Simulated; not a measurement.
## Step by step: Na$_{2}$Te, 20 steps of 3.0 fs from 300 K

All numbers below come from DFT, LDA, all-electron LAPW, scalar-relativistic.

Command: `dft run input.yaml --threads 2 --pin off --max-ram 6144MiB --backend cpu --events-out ev --progress --plain --runs-dir out` The run took 3.4 min on 2 threads of Arm Neoverse V1, with other jobs on the host, peak memory 0.39 GiB.

```yaml
crystal:
  lattice:
    - [0.0, 3.657, 3.657]
    - [3.657, 0.0, 3.657]
    - [3.657, 3.657, 0.0]
  atoms:
    - { symbol: Na, position: [0.25, 0.25, 0.25] }
    - { symbol: Na, position: [0.75, 0.75, 0.75] }
    - { symbol: Te, position: [0.0, 0.0, 0.0] }
kpoints:
  mp_grid: { grid: [5, 5, 5] }
scf:
  occupations: { method: fermi_dirac, width: 0.08 }
hamiltonian:
  xc: lda
  pseudopotentials: { kind: all_electron, lapw: { basis_error: 0.001 } }
output:
  forces: true
  stress: true
md:
  timestep: 3.0
  n_steps: 20
  ensemble: nve
  temperature: 300
  initial_velocities: maxwell_boltzmann
  seed: 249224
```

Spin–orbit coupling is left out, though it moves levels of the heavy atoms by tenths of an eV or more.

The geometry is COD entry 1010877, unchecked; take it as a test cell. It differs from other determinations.

Each frame lists Cartesian positions (Å) and forces (eV/Å). Free energies count from the first step, -193535.1619 eV.

Step 0 (t = 0.0 fs): E = 0.0 meV, T = 300 K, conserved energy 0.0 meV

```
Na    1.8285    1.8285    1.8285     0.000   0.000   0.000
Na    5.4855    5.4855    5.4855     0.000   0.000   0.000
Te    0.0000    0.0000    0.0000     0.000   0.000   0.000
```

Step 1 (t = 3.0 fs): E = +0.5 meV, T = 298 K, conserved energy 0.0 meV

```
Na    1.8310    1.8283    1.8098    -0.001   0.001   0.029
Na    5.4958    5.4911    5.4902    -0.015  -0.009  -0.012
Te   -0.0023   -0.0010    0.0025     0.016   0.007  -0.018
```

Step 2 (t = 6.0 fs): E = +1.8 meV, T = 293 K, conserved energy 0.0 meV

```
Na    1.8335    1.8282    1.7912    -0.003   0.002   0.059
Na    5.5060    5.4967    5.4948    -0.030  -0.017  -0.024
Te   -0.0046   -0.0020    0.0051     0.033   0.015  -0.035
```

Step 3 (t = 9.0 fs): E = +4.0 meV, T = 285 K, conserved energy 0.0 meV

```
Na    1.8360    1.8280    1.7728    -0.004   0.002   0.088
Na    5.5161    5.5022    5.4993    -0.045  -0.026  -0.037
Te   -0.0069   -0.0029    0.0076     0.049   0.024  -0.051
```

Step 4 (t = 12.0 fs): E = +7.0 meV, T = 273 K, conserved energy 0.0 meV

```
Na    1.8385    1.8279    1.7547    -0.006   0.002   0.116
Na    5.5261    5.5076    5.5037    -0.060  -0.035  -0.050
Te   -0.0091   -0.0039    0.0100     0.066   0.033  -0.067
```

Step 5 (t = 15.0 fs): E = +10.8 meV, T = 258 K, conserved energy 0.0 meV

```
Na    1.8410    1.8277    1.7371    -0.008   0.001   0.144
Na    5.5358    5.5128    5.5079    -0.074  -0.044  -0.063
Te   -0.0113   -0.0048    0.0124     0.082   0.043  -0.082
```

Step 6 (t = 18.0 fs): E = +15.3 meV, T = 241 K, conserved energy 0.0 meV

```
Na    1.8434    1.8276    1.7201    -0.011  -0.001   0.171
Na    5.5452    5.5179    5.5118    -0.088  -0.052  -0.076
Te   -0.0134   -0.0057    0.0148     0.099   0.053  -0.096
```

Step 7 (t = 21.0 fs): E = +20.4 meV, T = 222 K, conserved energy 0.0 meV

```
Na    1.8458    1.8274    1.7037    -0.013  -0.003   0.198
Na    5.5544    5.5228    5.5155    -0.102  -0.061  -0.088
Te   -0.0155   -0.0065    0.0171     0.115   0.064  -0.109
```

Step 8 (t = 24.0 fs): E = +25.8 meV, T = 201 K, conserved energy 0.0 meV

```
Na    1.8481    1.8273    1.6880    -0.016  -0.006   0.223
Na    5.5631    5.5275    5.5188    -0.115  -0.069  -0.101
Te   -0.0175   -0.0074    0.0193     0.131   0.075  -0.122
```

Step 9 (t = 27.0 fs): E = +31.6 meV, T = 178 K, conserved energy 0.0 meV

```
Na    1.8504    1.8271    1.6732    -0.019  -0.009   0.247
Na    5.5714    5.5319    5.5218    -0.127  -0.076  -0.113
Te   -0.0194   -0.0081    0.0215     0.146   0.086  -0.134
```

Step 10 (t = 30.0 fs): E = +37.5 meV, T = 156 K, conserved energy +0.1 meV

```
Na    1.8526    1.8269    1.6593    -0.022  -0.012   0.269
Na    5.5792    5.5361    5.5243    -0.139  -0.084  -0.124
Te   -0.0212   -0.0088    0.0235     0.161   0.096  -0.145
```

Step 11 (t = 33.0 fs): E = +43.4 meV, T = 133 K, conserved energy +0.1 meV

```
Na    1.8547    1.8266    1.6464    -0.026  -0.016   0.290
Na    5.5865    5.5399    5.5264    -0.150  -0.090  -0.134
Te   -0.0229   -0.0095    0.0254     0.175   0.106  -0.156
```

Step 12 (t = 36.0 fs): E = +49.2 meV, T = 110 K, conserved energy +0.1 meV

```
Na    1.8567    1.8263    1.6346    -0.029  -0.019   0.309
Na    5.5932    5.5434    5.5279    -0.159  -0.096  -0.143
Te   -0.0245   -0.0100    0.0273     0.188   0.116  -0.166
```

Step 13 (t = 39.0 fs): E = +54.8 meV, T = 89 K, conserved energy +0.1 meV

```
Na    1.8587    1.8259    1.6240    -0.032  -0.023   0.326
Na    5.5993    5.5465    5.5290    -0.168  -0.102  -0.151
Te   -0.0259   -0.0105    0.0290     0.200   0.124  -0.175
```

Step 14 (t = 42.0 fs): E = +59.8 meV, T = 69 K, conserved energy +0.1 meV

```
Na    1.8604    1.8254    1.6146    -0.035  -0.026   0.341
Na    5.6048    5.5492    5.5294    -0.176  -0.106  -0.157
Te   -0.0273   -0.0109    0.0306     0.211   0.132  -0.183
```

Step 15 (t = 45.0 fs): E = +64.4 meV, T = 52 K, conserved energy +0.1 meV

```
Na    1.8621    1.8249    1.6065    -0.038  -0.028   0.353
Na    5.6096    5.5515    5.5293    -0.183  -0.110  -0.162
Te   -0.0284   -0.0112    0.0321     0.221   0.138  -0.192
```

Step 16 (t = 48.0 fs): E = +68.2 meV, T = 37 K, conserved energy +0.1 meV

```
Na    1.8636    1.8242    1.5997    -0.040  -0.031   0.364
Na    5.6138    5.5534    5.5285    -0.188  -0.112  -0.165
Te   -0.0294   -0.0115    0.0335     0.228   0.143  -0.199
```

Step 17 (t = 51.0 fs): E = +71.3 meV, T = 25 K, conserved energy +0.1 meV

```
Na    1.8650    1.8234    1.5943    -0.042  -0.032   0.372
Na    5.6172    5.5549    5.5271    -0.193  -0.114  -0.166
Te   -0.0303   -0.0116    0.0347     0.235   0.146  -0.206
```

Step 18 (t = 54.0 fs): E = +73.5 meV, T = 17 K, conserved energy +0.1 meV

```
Na    1.8662    1.8225    1.5903    -0.043  -0.033   0.377
Na    5.6199    5.5560    5.5251    -0.196  -0.114  -0.165
Te   -0.0310   -0.0116    0.0358     0.239   0.148  -0.212
```

Step 19 (t = 57.0 fs): E = +74.9 meV, T = 11 K, conserved energy +0.1 meV

```
Na    1.8672    1.8214    1.5877    -0.044  -0.034   0.380
Na    5.6218    5.5566    5.5225    -0.198  -0.114  -0.162
Te   -0.0315   -0.0115    0.0367     0.242   0.148  -0.218
```

Step 20 (t = 60.0 fs): E = +75.3 meV, T = 10 K, conserved energy +0.1 meV

```
Na    1.8681    1.8202    1.5866    -0.045  -0.033   0.381
Na    5.6230    5.5568    5.5193    -0.198  -0.113  -0.157
Te   -0.0319   -0.0114    0.0375     0.243   0.146  -0.223
```

Question: What is the mean temperature over the last 11 frames?

Answer: 64 K; so short a run of so small a cell isn't equilibrated.
